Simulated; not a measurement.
# Zone-centre phonons of Cu$_{3}$Sn at 15 GPa: input and output

Level of theory: DFT PBEsol, scalar-relativistic, plane waves, PAW.

Launched with:
```bash
dft run input.yaml --threads 1 --pin off --max-ram 3072MiB --backend cpu --events-out ev --progress --plain --runs-dir out
```

Input (bare energies are in eV):
```yaml
crystal:
  lattice:
    - [0.0, 2.9363618667, 2.9363618667]
    - [2.9363618667, 0.0, 2.9363618667]
    - [2.9363618667, 2.9363618667, 0.0]
  atoms:
    - { symbol: Cu, position: [0.5, 0.5, 0.5] }
    - { symbol: Cu, position: [0.75, 0.75, 0.75] }
    - { symbol: Cu, position: [0.25, 0.25, 0.25] }
    - { symbol: Sn, position: [0.0, 0.0, 0.0] }
basis:
  ecutwfc: 420
kpoints:
  mp_grid: { grid: [12, 12, 12] }
hamiltonian:
  xc: pbesol
scf:
  occupations: { method: fermi_dirac, width: 0.15 }
output:
  eigenvalues: true
phonons:
  method: dfpt
  eigenvectors: true
```

Results section of the output:
```
--- Phonons (Γ-DFPT): 3 representative perturbations + reference, on 163 of 1728 k-points (Σ response iterations 11) ---
  k mesh reduced under 8 symmetry operations, with k and −k counted as one. Each operation leaves every solved displacement unchanged or reverses it
  ASR residual: 5.492e-4 → 0.000e0 eV/Å²; symmetrization residual: 5.986e-6 eV/Å²
  ASR residual per site (eV/Å²): 3.65e-4 5.49e-4 5.49e-4 9.53e-5
  Γ frequencies (cm⁻¹): 0.00 0.00 0.00 162.85 162.85 162.85 169.41 169.41 169.41 228.59 228.59 228.59
  non-analytic LO–TO correction: not included (Born effective charges unavailable; polar crystals: no LO–TO splitting at Γ)
```

Time: 2.9 min on 1 thread of Intel(R) Xeon(R) Platinum 8488C (Sapphire Rapids) (shared host), peak memory 1.4 GiB.

In a metal, frequencies and elastic constants depend on the k mesh and the smearing, soft modes and shear constants most. Other phases may be more stable at this pressure.